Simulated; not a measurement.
Debugging a test of the smearing width of AlNi, space group Cmmm (unnamed code through its Python package).

Input file `alni.cif`:
```cif
data_AlNi
_cell_length_a 2.751997
_cell_length_b 2.751997
_cell_length_c 3.099430
_cell_angle_alpha 90.00000
_cell_angle_beta 90.00000
_cell_angle_gamma 90.42682
_symmetry_space_group_name_H-M 'P 1'
_symmetry_Int_Tables_number 1
loop_
_symmetry_equiv_pos_as_xyz
'x, y, z'
loop_
_atom_site_label
_atom_site_type_symbol
_atom_site_fract_x
_atom_site_fract_y
_atom_site_fract_z
Al1 Al    0.000000    0.000000    0.000000
Ni2 Ni    0.500000    0.500000    0.500000
```

Script `alni.py`:
```python
# -*- coding: utf-8 -*-
import dft
from ase.io import read
import matplotlib.pyplot as plt

atoms = read("alni.cif")
xtal = dft.Crystal.from_ase(atoms).moments(Ni=1.0)

base = (
    xtal.calculation()
    .functional(dft.Functional.R2SCAN)
    .basis(20 * dft.Ha)
    .kpoints(10, 10, 9, center="gamma")
    .spin("collinear")
    .occupations("mp1")
    .forces()
    .stress()
)

rows = []
for value in [0.3, 0.2, 0.1, 0.05]:
    summary = base.occupations("methfessel_paxton", width=value).run(threads=1).report
    rows.append((value, summary["free_energy_ev"] / len(summary["lattice"]["sites"]), summary["n_iterations"], sum(summary["stress_gpa"][i][i] for i in range(3)) / 3, max(abs(f) for row in summary["forces_ev_ang"] for f in row), summary["magnetization_mub"], summary["n_kpoints"]))

print("  width (eV)   F/atom (eV)    iterations       P (GPa)  max component (eV/A)  moment (muB)      k-points")
for row in rows:
    print(f"{str(row[0]):>12s}  {row[1]:12.5f}  {row[2]:12d}  {row[3]:12.3f}  {row[4]:20.4f}  {row[5]:12.3f}  {row[6]:12d}")

for row in rows[:-1]:
    shift = 1000 * (row[1] - rows[-1][1])
    print(f"{row[0]}: {shift:+.2f} meV/atom" + ("  (within 2 meV)" if abs(shift) < 2 else ""))
plt.figure(figsize=(4.5, 3))
plt.plot([str(row[0]) for row in rows], [1000 * (row[1] - rows[-1][1]) for row in rows], "o-")
plt.xlabel("width (eV)")
plt.ylabel("F - F(last) (meV/atom)")
plt.tight_layout()
plt.savefig("smear.png", dpi=100)
```

```console
$ python alni.py
Traceback (most recent call last):
  File "alni.py", line 15, in <module>
    .occupations("mp1")
     ~~~~~~~~~~~^^^^^^^
  ...
dft.errors.InputError: .occupations('mp1'): not one of fermi_dirac, gaussian, methfessel_paxton, cold, fixed, tetrahedron, tetrahedron_uncorrected, explicit  [scf.occupations.method]
```
(Library frames cut from the traceback.)

Why does it end like this?

The fault: the smearing's name isn't one that the program knows. The change:

```diff
--- before
+++ after
@@ -14,3 +14,2 @@
     .spin("collinear")
-    .occupations("mp1")
     .forces()
```

With that change:

Output of `python alni.py`:
```text
RunWarning: the starting moments were not kept: the SCF closed with an absolute magnetisation of 2.2e-5 μB, where they sum to 1 μB in size (1 site). That is at most 0.1 of that sum. Measured as dr2_m measures the in/out step, that magnetisation stands 1.1e-9 eV from none, at or under the dr2_threshold of 1.0e-7 eV: it is no larger than a step whose dr2_m would equal this threshold. The system may hold no moment; this SCF shows only that its start led to no more than that. To try another start: [...]
  width (eV)   F/atom (eV)    iterations       P (GPa)  max component (eV/A)  moment (muB)      k-points
         0.3   -3193.50374            24         0.678                0.0000        -0.000           155
         0.2   -3193.50359            26         0.713                0.0000        -0.000           155
         0.1   -3193.50380            29         0.730                0.0000        -0.000           155
        0.05   -3193.50394            30         0.719                0.0000        -0.000           155
0.3: +0.19 meV/atom  (within 2 meV)
0.2: +0.34 meV/atom  (within 2 meV)
0.1: +0.13 meV/atom  (within 2 meV)
```
(Warnings from the package without file and line, shortened, repeats left out.)

Caveats:
- The SCF didn't keep the moments it started from (some shrank, vanished or turned); what is printed is the state reached.
- The mesh is modest for a metal, so energies can be off by several to tens of meV an atom and pressures by half a GPa or more; differences at equal mesh fare better.
- The overall sign of a collinear moment is arbitrary, and semilocal functionals can give small moments to compounds that are paramagnetic.
- Within a few hundredths of an angstrom the cell has the higher group P4/mmm; the lower one is a small distortion.
- Forces vanish by symmetry here and test nothing.
- The narrowest width needs the finest mesh, so the last row is no converged reference.
- Pressure is positive in compression.
- r2SCAN tends to overestimate the moments of itinerant magnets.
- This cell is a computed structure, which may not be the phase found in nature.
- Finished in 3.2 min on 1 thread of Arm Neoverse V2, on a shared host, peak memory 0.64 GiB.
